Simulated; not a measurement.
Perturbing KAuN4O12

Base: an entry of the Crystallography Open Database (COD) whose atoms were relaxed with PBE, the cell held.

```
K Au N O
1.0
     8.38137    0.00000    0.00000
     0.00000    7.14000    0.00000
    -5.14384    0.00000    8.62221
K Au N O
2 2 8 24
Direct
  0.50000 0.00000 0.50000
  0.50000 0.50000 0.00000
  0.00000 0.00000 0.00000
  0.00000 0.50000 0.50000
  0.69588 0.74764 0.83435
  0.30412 0.24764 0.66565
  0.30412 0.25236 0.16565
  0.69588 0.75236 0.33435
  0.82931 0.10808 0.17376
  0.17069 0.60808 0.32624
  0.17069 0.89192 0.82624
  0.82931 0.39192 0.67376
  0.92957 0.98135 0.25501
  0.07043 0.48135 0.24499
  0.07043 0.01865 0.74499
  0.92957 0.51865 0.75501
  0.77948 0.89255 0.80676
  0.22052 0.39255 0.69324
  0.22052 0.10745 0.19324
  0.77948 0.60745 0.30676
  0.72564 0.20497 0.19780
  0.27436 0.70497 0.30220
  0.27436 0.79503 0.80220
  0.72564 0.29503 0.69780
  0.82527 0.15258 0.04014
  0.17473 0.65258 0.45986
  0.17473 0.84742 0.95986
  0.82527 0.34742 0.54014
  0.75785 0.69663 0.96874
  0.24215 0.19663 0.53126
  0.24215 0.30337 0.03126
  0.75785 0.80337 0.46874
  0.56267 0.68214 0.71773
  0.43733 0.18214 0.78227
  0.43733 0.31786 0.28227
  0.56267 0.81786 0.21773
```

Atoms are numbered from 1 in the order listed; like atoms form one site, named after its first atom.

Method: Kohn–Sham DFT, PBE, plane waves and PAW, scalar-relativistic, 420 eV cutoff, Γ-centred 3×3×3 k-points, Fermi–Dirac smearing 0.02 eV.

Question: Variant: atom 34 (O) moved by 0.05 Å along (0.000, 0.050, 0.000) Å. What happens to the gradients (10²¹ V/m²)?

Answer: 

```csv
site,atoms,V_zz base,η base,V_zz variant,η variant
K1,1,1.16,0.73,1.18,0.72
K2,2,1.16,0.73,1.12,0.77
Au3,3,-6.51,0.53,-6.53,0.53
Au4,4,-6.51,0.53,-6.26,0.50
N6,6,1.79,0.76,1.73,0.69
N9,9,1.79,0.77,1.79,0.77
O16,16,-19.74,0.94,-19.75,0.93
O18,18,20.6,0.48,20.3,0.50
O20,20,20.6,0.48,20.6,0.47
O22,22,19.56,0.91,19.56,0.91
O26,"26, 28",20.4,0.51,20.4,0.51
O30,30,19.49,0.97,19.63,0.95
O34,34,19.24,0.96,-18.46,0.98
O36,36,19.24,0.96,19.24,0.96
```

The largest change of V_zz along a kept axis is on Au4, from -6.51 to -6.26. The whole tensor moves most on O34, by 2.15 along its most changed direction. In per cent, |V_zz| changes by -3 to +1 on K, -4 to 0 on Au, -4 to 0 on N, -1 to +1 on O (all sites that start above 0.5, bar those whose gradient vanishes or changes sign or whose main axis turns by over 40°). On O34 the largest principal value lies along another axis in the second run, so the two V_zz can't be compared directly. The table leaves out 16 of the 30 sites, with |V_zz| up to 20.57; their tensors move by 0.02 at most along any direction. The statements above cover all sites. The number of symmetry-distinct sites goes from 10 to 36.

Spin–orbit coupling is left out, which by the program's warning shifts gradients at and beside heavy atoms such as Au by some per cent, and by up to a factor of two.
For the variant: The atoms aren't relaxed after the move (largest force 1.3 eV/Å).

Time and hardware: of two timed runs behind this (inputs of 36 atoms), the shorter took 51 s of wall time and the longer 2.2 min, on 4 threads of AMD EPYC 7R43 (Zen 3). Launch command: `dft run input.yaml --threads 4 --pin off --max-ram 8192MiB --backend cpu --events-out ev --progress --plain --runs-dir out`. The hosts were shared with other jobs. The program was a development build.
